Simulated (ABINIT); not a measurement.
Runs of ABINIT 10.8.3 (patched build) on CuCl2. Symmetry: P4/mmm, No. 123, tetragonal system. Conventional cell: a = 4.521 Å, b = 4.521 Å, c = 4.318 Å, α = 90.00°, β = 90.00°, γ = 90.00°. Around Cu (site symmetry 4/mmm) lie 4 Cl at 2.26 Å. Cl (site symmetry mmm) is surrounded by 2 Cu at 2.26 Å. Measurements of this composition are mostly on another form, of space group No. 12.

| task | level | potentials or basis | cell | k mesh | cutoff (eV) | bands in the sums | broadening (eV) | scissor shift (eV) | tensor components | cell freedom (optcell) | mesh quality | gap on the mesh (eV) | pressure (GPa) | relaxed volume (Å³/atom) |
| --- | --- | --- | --- | --- | --- | --- | --- | --- | --- | --- | --- | --- | --- | --- |
| optical spectrum | PBEsol | PseudoDojo NC SR PBEsol v0.4.1 standard | as given | 8 × 8 × 8, shifted | 1143 | 24 | 0.2 | 0 | [11, 33] | - | not flagged | - | (a) | - |
| relaxation of cell and atoms | LDA | PseudoDojo NC SR LDA v0.4.1 standard | relaxed | 4 × 4 × 4 | 1252 | - | - | - | - | 2 | coarse | none | 0.0 | 23.53 |
| single point | PBEsol | PseudoDojo NC SR PBEsol v0.4.1 standard | as given | 4 × 4 × 4 | 1143 | - | - | - | - | - | coarse | none | -2.1 | - |
| relaxation of cell and atoms | LDA | JTH PAW LDA v2.0 | relaxed | 4 × 4 × 4 | 707 | - | - | - | - | 2 | coarse | none | 0.0 | 23.67 |

Alike in all rows: no spin polarisation; smearing fermi-dirac 0.05 eV.

Problem. Fill in the values left out.

Solution. (a) -2.0.

Caveats: some runs use coarse meshes; the run has no spin polarisation; an odd number of electrons without spin polarisation forces a metal (some runs); a magnetic or distorted state may lie lower (some runs); semilocal functionals often make such compounds metallic where correlation or magnetic order opens a gap, which also shifts bond lengths (some runs); this functional lacks dispersion, which binds the layers, so the pressure and a relaxed spacing across them are unreliable (some runs); the volume moved by over 15 % (some runs); the intraband (Drude) term is left out (some runs).

A k mesh can miss the band edges.

A gap of «none» marks a metal or a gap under the smearing width.

Not every run made on this cell is shown here.

Run times: 4 timed runs behind this (inputs of 3 atoms) took 2.3 to 11 min of wall time each, on 1 to 4 threads or MPI ranks of various AMD EPYC, Arm Neoverse and Intel Xeon processors. Among them: PBEsol single point, 2.3 min on one thread; LDA cell relaxation (2 runs), 5.2 to 11 min each on 1 to 4 threads or MPI ranks. Each time covers all that its run computed. The hosts were shared with other jobs, which can slow a run.
